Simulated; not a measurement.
A plane-wave DFT run (scalar-relativistic PAW potentials unless the input names others): input and command.

```yaml
crystal:
  lattice:
    - [4.878252586, -2.8055613265, 0.0]
    - [4.878252586, 2.8055613265, 0.0]
    - [0.0, 0.0, 5.2078625063]
  atoms:
    - { symbol: Al, position: [0.0079875087, 0.3349933269, 0.9916654542] }
    - { symbol: Al, position: [0.6650066731, 0.9920124913, 0.9916654542] }
    - { symbol: Al, position: [0.9920124913, 0.6650066731, 0.4916654542] }
    - { symbol: Al, position: [0.3349933269, 0.0079875087, 0.4916654542] }
    - { symbol: In, position: [0.3221724599, 0.6778275401, 0.9871909515] }
    - { symbol: In, position: [0.6778275401, 0.3221724599, 0.4871909515] }
    - { symbol: "N", position: [0.0353934182, 0.3333966673, 0.3562177421] }
    - { symbol: "N", position: [0.6666033327, 0.9646065818, 0.3562177421] }
    - { symbol: "N", position: [0.9646065818, 0.6666033327, 0.8562177421] }
    - { symbol: "N", position: [0.3333966673, 0.0353934182, 0.8562177421] }
    - { symbol: "N", position: [0.2999716312, 0.7000283688, 0.405042626] }
    - { symbol: "N", position: [0.7000283688, 0.2999716312, 0.905042626] }
basis:
  ecutwfc: 420
kpoints:
  mp_grid: { grid: [1, 1, 1] }
hamiltonian:
  xc: pbesol
scf:
  occupations: { method: fixed }
  max_iter: 50
output:
  forces: true
  eigenvalues: true
  stress: true
```

```bash
dft run input.yaml --threads 4 --pin off --max-ram 12288MiB --backend cpu --events-out ev --progress --plain --runs-dir out
```

Abridged log:
```
Basis set: ecut = 420 eV, 2801 PW (Γ), exchange–correlation on 80×80×72 points (8 copies of the dense FFT grid, shifted against one another)
Bands: 46, of which v1, the nominal top of the filled ones, is band 34 counted from 1 (33 counted from 0)
Symmetry: 4 space group operations
k-points: 1
SCF iter   1: F=—  HF=-15432.664793 eV  |F-HF|=—  |Δ(HF+E_count)|=         —  Δρ=1.90e-2  dr2=4.39e-1  ethr=1.77e-3  ⟨swp⟩=5.0  Hψ=158  notcnv=0  defer=9
SCF iter   2: F=—  HF=-15432.553497 eV  |F-HF|=—  |Δ(HF+E_count)|=   1.11e-1  Δρ=5.60e-3  dr2=3.00e-2  ethr=6.46e-4  ⟨swp⟩=2.0  Hψ=65  notcnv=0  defer=10
SCF iter   3: F=—  HF=-15432.547394 eV  |F-HF|=—  |Δ(HF+E_count)|=   6.10e-3  Δρ=2.15e-3  dr2=6.21e-3  ethr=4.41e-5  ⟨swp⟩=3.0  Hψ=72  notcnv=0  defer=3
automatic band count: iteration 3 solves 39 bands in place of 46: the levels show a gap, and the empty bands left out lie too high to hold charge; the band table lists the bands solved (type scf.n_extra_bands for more)
SCF iter   4: F=—  HF=-15432.546270 eV  |F-HF|=—  |Δ(HF+E_count)|=   1.12e-3  Δρ=3.99e-4  dr2=2.14e-4  ethr=9.13e-6  ⟨swp⟩=2.0  Hψ=57  notcnv=0  defer=3
SCF iter   5: F=—  HF=-15432.546293 eV  |F-HF|=—  |Δ(HF+E_count)|=   2.34e-5  Δρ=1.07e-4  dr2=1.50e-5  ethr=3.14e-7  ⟨swp⟩=3.0  Hψ=75  notcnv=0  defer=3
SCF iter   6: F=—  HF=-15432.546675 eV  |F-HF|=—  |Δ(HF+E_count)|=   3.82e-4  Δρ=5.76e-5  dr2=4.80e-6  ethr=2.21e-8  ⟨swp⟩=2.0  Hψ=71  notcnv=0  defer=1
SCF iter   7: F=—  HF=-15432.546674 eV  |F-HF|=—  |Δ(HF+E_count)|=   7.59e-7  Δρ=1.45e-5  dr2=2.68e-7  ethr=7.06e-9  ⟨swp⟩=2.0  Hψ=71  notcnv=0  defer=1
SCF iter   8: F=-15432.546674 eV  HF=-15432.546674 eV  |F-HF|=6.62e-9  |Δ(HF+E_count)|=   7.96e-8  Δρ=2.84e-6  dr2=1.16e-8  ethr=1.47e-10  ⟨swp⟩=12.0  Hψ=170  notcnv=0
SCF 1 converged in 8 iterations: F = -15432.546674 eV  dr2 = 1.16e-8
SCF converged after 8 iterations
Free energy (F): -15432.546674 eV
Harris-Foulkes:  -15432.546674 eV  (|F-HF|=6.62e-9)
Internal energy: -15432.546674 eV  (E = F + TS)
E sigma→0 (E₀):  -15432.546674 eV
Fermi energy:    8.073341 eV
--- Forces (eV/Å), atoms counted from 1 ---
  atom   1  Al    -0.32171266     0.11055563    -0.01508156
  atom   2  Al     0.32171266     0.11055563    -0.01508156
  atom   3  Al     0.32171266    -0.11055563    -0.01508156
  atom   4  Al    -0.32171266    -0.11055563    -0.01508156
  atom   5  In     0.00000000     0.14610195    -0.97833957
  atom   6  In     0.00000000    -0.14610195    -0.97833957
  atom   7  N      0.12386621    -0.00034215     0.05889338
  atom   8  N     -0.12386621    -0.00034215     0.05889338
  atom   9  N     -0.12386621     0.00034215     0.05889338
  atom  10  N      0.12386621     0.00034215     0.05889338
  atom  11  N      0.00000000     0.06590022     0.89067793
  atom  12  N      0.00000000    -0.06590022     0.89067793
--- Stress (GPa, compression-positive) ---
       -1.709909       0.000000       0.000000
        0.000000      -2.310606       0.000000
        0.000000       0.000000      -7.093268
  P = ⅓ Tr σ = -3.7046 GPa (-37.046 kbar)
```

**Question.** What should be changed?

**Answer.** The fault is one k-point for a small cell (kpoints.mp_grid.grid: [6, 6, 6] → [1, 1, 1], the first being the value of the sound run). Setting it back cures it. The run converged all the same, with an energy at zero smearing 86.19 meV/atom below the reference's, pressure -3.70 GPa, largest force 0.989 eV/Å, gap on the mesh 2.24 eV, so convergence alone doesn't show that an input is right. A reference run on usual settings, whose relaxation ended at this geometry, converged, and the end of its own relaxation has pressure 0.00 GPa, largest force 0.001 eV/Å, gap on the mesh 2.25 eV.

The run took 0.92 s on 4 threads of Intel(R) Xeon(R) Processor @ 2.70GHz (shared host), peak memory 0.35 GiB.